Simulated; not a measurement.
## CuO (Tenorite): the effect of functional

CuO (Tenorite):

```
Cu O
1.0
     2.34465   -1.71340    0.00000
     2.34465    1.71340    0.00000
    -0.86055    0.00000    5.05944
Cu O
2 2
Cartesian
  0.7420 -0.8457 2.5297
  1.1723 0.8457 0.0000
  1.6421 0.2841 3.8133
  2.0724 -0.2841 1.2836
```

Alike in all runs:

```yaml
Program: an electronic-structure code
Task: band structure
Potentials_or_basis: all-electron LAPW, scalar-relativistic
Cutoff: 426 eV (chosen from the basis error)
Basis_error_allowed: 0.002 eV/atom
k_mesh: 10 × 10 × 5
Occupations: fermi-dirac, width 0.05 eV
Spin: no spin polarisation
```

One run gave: pressure -2.7 GPa; largest force 0.76 eV/Å. Which functional did it use?
A. LDA
B. r2SCAN
C. PBEsol

C.

```tsv
functional	pressure (GPa)	largest force (eV/Å)
PBEsol	-2.7	0.76
LDA	-9.4	0.79
r2SCAN	-1.4	0.74
```

Caveats: the run has no spin polarisation.

Timing: 3 timed runs behind this (inputs of 4 atoms) took 64 to 73 s of wall time each, on 2 threads of Intel Xeon Platinum 8375C (Ice Lake). The hosts were shared with other jobs. The program was a development build.
